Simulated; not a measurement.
**ZrS across functionals**

```xyz
2
Lattice="0.0000 2.6235 2.6235 2.6235 0.0000 2.6235 2.6235 2.6235 0.0000" Properties=species:S:1:pos:R:3 pbc="T T T"
Zr    0.0000    0.0000    0.0000
S     2.6235    2.6235    2.6235
```

Atom numbers follow the list: Zr1, S2.

Structure from Materials Project entry mp-1925 (possibly hypothetical), not relaxed further.

One fixed cell is solved with several functionals by PAW (frozen-core files), scalar-relativistically. A positive pressure means that the functional wants a larger cell.

The PAW files were made with PBE; their cores are remade for each functional.

The runs use a Γ-centred 11×11×11 k mesh, Fermi–Dirac smearing of 0.05 eV, cutoff 420 eV, no spin polarisation.

Cutoffs: PBE 420 eV, LDA 420 eV, PBEsol 420 eV, r²SCAN 500 eV.

| setting | P (GPa) | lowest level at Γ above −25 eV, from the valence-band top or, without a gap, the Fermi level (eV) |
| --- | --- | --- |
| PBE | ? | -15.89 |
| LDA | ? | -15.77 |
| PBEsol | -6.15 | -15.83 |
| r²SCAN | -1.68 | -16.81 |

(1) Fill in "P (GPa)" for the row "LDA".

(2) Give the missing entry: row "PBE", column "P (GPa)".

## Answers

(1) -8.78.

(2) -1.33.

Run times: 4 timed runs behind this (inputs of 2 atoms) took 4.7 to 14 s of wall time each, on one thread of Arm Neoverse V1 (where recorded). Some hosts were shared, and the program was a development build.
